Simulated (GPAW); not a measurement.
Runs of GPAW 26.7.0 on SnO2 (Cassiterite). It takes space group P4_2/mnm (No. 136, tetragonal). The conventional cell has a = 4.738 Å, b = 4.738 Å, c = 3.187 Å, α = 90.00°, β = 90.00°, γ = 90.00°. Sn (site symmetry mmm) is surrounded by 6 O at 2.05 to 2.06 Å. O (site symmetry m2m) has 3 Sn at 2.05 to 2.06 Å as nearest neighbours. 

| task | level | potentials or basis | spin | cell | k mesh | data set | optimizer | fmax | max steps | band path | mesh quality | gap on the mesh (eV) | pressure (GPa) | V0 of scaled cells (Å³/atom) | B0 (GPa) |
| --- | --- | --- | --- | --- | --- | --- | --- | --- | --- | --- | --- | --- | --- | --- | --- |
| equation of state | LDA | JTH PAW 2.0, LDA, pw | off | as given | 4 × 4 × 5 | O jth, Sn jth | - | - | - | - | coarse | - | - | 11.84 | 215 |
| relaxation of cell and atoms | PW91 | PAW data sets generated in the run's folder for this functional, pw | off | relaxed | 4 × 4 × 5 | - | LBFGS | 0.05 eV/Å | 100 | - | coarse | (a) | 0.0 | - | - |
| equation of state | PBE | GPAW PAW data sets (gpaw-data 1.2.1), pw | off | as given | 6 × 6 × 8 | - | - | - | - | - | not flagged | - | - | 12.50 | 185 |
| band structure | SCAN | GPAW PAW data sets (gpaw-data 1.2.1), pw | SOC, no magnetisation | as given | 4 × 4 × 5 | - | - | - | - | GXMGZRAZ,XR,MA | coarse | 1.94 | (b) | - | - |

Alike in all rows: cutoff (eV) 800; smearing fermi-dirac 0.05 eV.

Q: Estimate the missing entries.

A: (a) 0.82; (b) 1.1.

Caveats: some runs use coarse meshes; the cell was scaled at fixed shape and fractional positions, which overstates the stiffness of a crystal with free parameters, most of all of layers and chains (some runs); the program truncates these outside data sets (some runs); the real-space grid changes only in steps as the cell moves (some runs); spin-orbit coupling is left out, which moves the levels of the heavy elements (some runs); spin-orbit coupling was added after a scalar SCF, so levels and gaps hold it while energy, forces, pressure and moments don't (some runs); this program's spin-orbit splittings come out too wide for heavy elements (some runs); the PAW data sets were made with another functional, which shifts forces and pressure a little (some runs).

A k mesh can miss the band edges, and rows without SOC leave out spin-orbit coupling on Sn.

Wall time of the runs with 6 atoms in the input: LDA equation of state, 6 min; SCAN band structure, 6.1 min; PW91 cell relaxation, 6.5 min; PBE equation of state, 21 min. They ran on one thread of Arm Neoverse V1 or Arm Neoverse V2. The times give a sense of scale, and aren't a controlled comparison. The hosts were shared, so the times are rough.
